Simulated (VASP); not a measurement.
CrAuS2 in VASP: the effect of starting spin order

The system is CrAuS2.

```
Au Cr S
1.0
     1.74115    1.00525    7.15433
    -1.74115    1.00525    7.15433
     0.00000   -4.02101   14.30867
Au Cr S
2 2 4
Direct
  0.16730 0.16730 0.08365
  0.16730 0.16730 0.58365
  0.66673 0.66673 0.33337
  0.66673 0.66673 0.83337
  0.27470 0.27470 0.13735
  0.27470 0.27470 0.63735
  0.05970 0.05970 0.02985
  0.05970 0.05970 0.52985
```

Alike in all runs:

```yaml
Program: VASP 6.6.1
Task: single point
Functional: PBEsol
Potentials_or_basis: VASP PAW PBE potentials, release 64 (Au, Cr_pv, S)
Cutoff: 520 eV
k_mesh: 7 × 7 × 4
Occupations: fermi-dirac, width 0.05 eV
```

**Question.** One run gave: energy over the lowest run 127.7 meV/atom; pressure -5.5 GPa; largest force 0.42 eV/Å; final net moment 2.62 μB; final largest site moment 2.73 μB. Which starting spin order did it use?
A. non-magnetic
B. random collinear
C. antiferromagnetic start, larger moments
D. ferrimagnetic
E. ferromagnetic

**Answer.** B.

```csv
starting spin order,energy over the lowest run (meV/atom),pressure (GPa),largest force (eV/Å),final net moment (μB),final largest site moment (μB)
"ferromagnetic start, larger moments",4.0,-2.6,0.12,6.00,2.83
"antiferromagnetic start, larger moments",0.0,-3.3,0.15,0.00,2.69
non-magnetic,248.5,-8.9,0.18,0.00,0.00
ferromagnetic,4.0,-2.6,0.12,6.00,2.83
antiferromagnetic,0.0,-3.3,0.15,0.00,2.69
ferrimagnetic,0.0,-3.3,0.15,0.00,2.69
random collinear,127.7,-5.5,0.42,2.62,2.73
```

Caveats: the PAW data sets were made with another functional, which shifts forces and pressure a little.

Time and hardware: 7 timed runs behind this (PBEsol single point; inputs of 8 atoms) took 28 min to 2.1 h of wall time each (median 63 min), on one MPI rank of Intel Xeon Platinum 8259CL (Skylake/Cascade Lake). Launch command: `mpirun -np 1 vasp_std > vasp.out`. The hosts were shared with other jobs.
